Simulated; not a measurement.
# Levels of theory for NaOH (P2_1/m)

All numbers come from a PAW code. No spin polarisation and no zero-point or thermal motion.

NaOH (started from an entry of an open crystallographic database) with hydrogen sites as listed, relaxed with r2SCAN+rVV10. It is monoclinic, P2_1/m (No. 11); conventional cell a = 3.327 Å, b = 3.469 Å, c = 5.141 Å, β = 101.3°, 9.70 Å³ an atom. Na has 5 O at 2.31–2.50 Å and 3 H at 2.38–2.43 Å; H has 1 O at 0.96 Å and 3 Na at 2.38–2.43 Å; O has 1 H at 0.96 Å and 5 Na at 2.31–2.50 Å.

```
Na H O
1.0
     3.32582    0.00000    0.08435
     0.00000    3.46911    0.00000
    -1.13329    0.00000    5.01421
Na H O
2 2 2
Direct
  0.69197 0.75000 0.80112
  0.30803 0.25000 0.19888
  0.00709 0.75000 0.41313
  0.99291 0.25000 0.58687
  0.79144 0.75000 0.25801
  0.20856 0.25000 0.74199
```

Gaps on the r2SCAN+rVV10 cell, each the least over its mesh and the special points:

| level | k mesh | gap (eV) | kind | edges | least direct gap (eV) |
| --- | --- | --- | --- | --- | --- |
| LDA | 8×8×6 | 3.36 | direct | Γ | 3.36 |
| PBE | 8×8×6 | 3.61 | direct | Γ | 3.61 |
| r2SCAN | 8×8×6 | 4.30 | direct | Γ | 4.30 |
| HSE06 | 4×4×4 | 5.37 | direct | Γ | 5.37 |
| DDH-PBE0 | 4×4×4 | 7.80 | direct | Γ | 7.80 |
| PBE0 | 4×4×4 | 6.11 | direct | Γ | 6.11 |
| Hartree-Fock | 4×4×4 | 14.20 | direct | Γ | 14.20 |

PBE: smearing of 0.02 eV; the others have fixed occupations.
Wave cutoffs: 420 eV, 500 eV (r2SCAN).

HSE06 gives a direct gap of 5.37 eV at Γ.

r2SCAN covers 39 % of the step from PBE to HSE06. All these functionals give a gap of the same kind, direct.

r2SCAN (ground state on 6×6×4): The clamped-ion dielectric constant comes out as a tensor with principal values 2.19, 2.34, 2.35. Born charges, averaged over directions: Na +1.01, H +0.30, O -1.31 e. The program notes that the ground state's band table doesn't vouch for all the bands that the response reads. PBE (ground state on 6×6×4): The electronic dielectric tensor ε∞ is a tensor with principal values 2.28, 2.48, 2.52. Born charges, averaged over directions: Na +1.02, H +0.31, O -1.33 e. The program notes that the ground state's band table doesn't vouch for all the bands that the response reads.

The meshes of the hybrids are coarse, so their gaps aren't converged to the digits shown.

Run times: 11 timed runs behind this (inputs of 6 atoms) needed 3.7 to 61 s of wall time each (median 34 s), on 2 threads of AMD EPYC 7R13 (Zen 3), plus one NVIDIA H100 GPU for 6 of the runs. For example: LDA single point, 3.7 s on 2 threads; PBE band structure, 3.8 s on 2 threads; r2SCAN single point, 8.8 s on 2 threads; HSE06 single point, 34 s on one NVIDIA H100 GPU, with 2 threads; PBE0 single point, 38 s on one NVIDIA H100 GPU, with 2 threads; r2SCAN+rVV10 relaxation, 54 s on 2 threads. Each time covers all that its run computed. The hosts were shared, so the times are rough. The program was a development build.
